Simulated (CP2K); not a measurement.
**CaO2 in CP2K: the effect of functional**

CaO2:

```
CELL_PARAMETERS angstrom
4.08084 0.00000 0.00000
1.44413 3.81677 0.00000
-2.76249 -1.90839 2.31948
ATOMIC_POSITIONS crystal
Ca 0.50000 0.50000 0.00000
O 0.11205 0.11205 0.00000
O 0.88795 0.88795 0.00000
```

The cell comes from a database or a generator and needn't be the stable form of this composition.

Alike in all runs:

```yaml
Program: CP2K 2026.2
Potentials_or_basis: POTENTIAL_UZH Ca GTH-PBE-q10, O GTH-PBE-q6; TZVP-MOLOPT-PBE-GTH basis
Density_cutoff: 11565 eV
k_mesh: 11 × 11 × 11
Occupations: fermi-dirac, width 0.05 eV
Spin: no spin polarisation
```

Problem. One run gave: gap on the mesh 3.04 eV; pressure 8.2 GPa. Which functional did it use?
A. WC
B. LDA
C. PBEsol
D. PBE
E. RPBE

Solution. E.

```tsv
functional	gap on the mesh (eV)	pressure (GPa)
PBE	2.92	4.2
LDA	2.67	-4.5
PBEsol	2.78	-0.5
AM05	2.78	0.7
WC	2.82	-0.4
RPBE	3.04	8.2
r2SCAN	3.45	1.0
```

Caveats: the basis of atomic orbitals isn't converged, which shifts pressures, moduli and gaps; the potentials were made for another functional, which shifts forces and pressure (some runs); an odd mesh through Γ misses points on the zone boundary, where band edges often lie (some runs).

Wall time of the runs with 3 atoms in the input: WC single point, 61 s; LDA band structure, 62 s; PBEsol band structure, 63 s; PBE single point, 70 s; RPBE single point, 71 s; AM05 single point, 71 s; r2SCAN band structure, 1.8 min. They ran on one thread of Arm Neoverse V2. The times give a sense of scale, and aren't a controlled comparison. The hosts were shared, so the times are rough.
